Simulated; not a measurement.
# Cost of a DFT run on NaTi₂P₃O₁₂

```yaml
crystal:
  lattice:
    - [4.2427, 2.4495239871, 7.2664666667]
    - [-4.2427, 2.4495239871, 7.2664666667]
    - [0.0, -4.8990479742, 7.2664666667]
  atoms:
    - { symbol: Na, position: [0.0, 0.0, 0.0] }
    - { symbol: Na, position: [0.5, 0.5, 0.5] }
    - { symbol: Ti, position: [0.1455, 0.1455, 0.1455] }
    - { symbol: Ti, position: [0.3545, 0.3545, 0.3545] }
    - { symbol: Ti, position: [0.8545, 0.8545, 0.8545] }
    - { symbol: Ti, position: [0.6455, 0.6455, 0.6455] }
    - { symbol: P, position: [0.5379, 0.9621, 0.25] }
    - { symbol: P, position: [0.25, 0.5379, 0.9621] }
    - { symbol: P, position: [0.9621, 0.25, 0.5379] }
    - { symbol: P, position: [0.4621, 0.0379, 0.75] }
    - { symbol: P, position: [0.75, 0.4621, 0.0379] }
    - { symbol: P, position: [0.0379, 0.75, 0.4621] }
    - { symbol: O, position: [0.284, 0.0578, 0.9237] }
    - { symbol: O, position: [0.9237, 0.284, 0.0578] }
    - { symbol: O, position: [0.0578, 0.9237, 0.284] }
    - { symbol: O, position: [0.5763, 0.4422, 0.216] }
    - { symbol: O, position: [0.4422, 0.216, 0.5763] }
    - { symbol: O, position: [0.216, 0.5763, 0.4422] }
    - { symbol: O, position: [0.716, 0.9422, 0.0763] }
    - { symbol: O, position: [0.0763, 0.716, 0.9422] }
    - { symbol: O, position: [0.9422, 0.0763, 0.716] }
    - { symbol: O, position: [0.4237, 0.5578, 0.784] }
    - { symbol: O, position: [0.5578, 0.784, 0.4237] }
    - { symbol: O, position: [0.784, 0.4237, 0.5578] }
    - { symbol: O, position: [0.3666, 0.9909, 0.2215] }
    - { symbol: O, position: [0.2215, 0.3666, 0.9909] }
    - { symbol: O, position: [0.9909, 0.2215, 0.3666] }
    - { symbol: O, position: [0.2785, 0.5091, 0.1334] }
    - { symbol: O, position: [0.5091, 0.1334, 0.2785] }
    - { symbol: O, position: [0.1334, 0.2785, 0.5091] }
    - { symbol: O, position: [0.6334, 0.0091, 0.7785] }
    - { symbol: O, position: [0.7785, 0.6334, 0.0091] }
    - { symbol: O, position: [0.0091, 0.7785, 0.6334] }
    - { symbol: O, position: [0.7215, 0.4909, 0.8666] }
    - { symbol: O, position: [0.4909, 0.8666, 0.7215] }
    - { symbol: O, position: [0.8666, 0.7215, 0.4909] }
kpoints:
  mp_grid: { grid: [4, 4, 4] }
scf:
  occupations: { method: fermi_dirac, width: 0.02 }
hamiltonian:
  xc: pbe
  pseudopotentials: { kind: paw }
output:
  forces: true
  stress: true
  populations: true
  efg:
    quadrupole_moments_barn: { Na: 0.104, Ti: 0.247, O: -0.02558 }
    contact_densities: true
relax:
  f_tol: 0.02
  max_steps: 60
```

```sh
dft run input.yaml --threads 1 --pin off --max-ram 3072MiB --backend cpu --events-out ev --progress --plain --runs-dir out
```

It runs on 1 thread of Intel Xeon Platinum 8375C CPU @ 2.90GHz (Ice Lake) (x86_64; 48 cores open to the job, memory cap 3.0 GiB, no GPU), a shared host with a load of 0.5 a core.

(1) Estimate the wall time and the peak memory.

## Answers

(1) About 5.6 min of wall time (5.6 min of CPU time) and 1.4 GiB. The run holds 240 valence electrons in 156 bands, about 8863 plane waves a k-point and 13 irreducible k-points, and took 46 SCF iterations, over 8 ionic steps. Times on a shared host vary by tens of per cent.
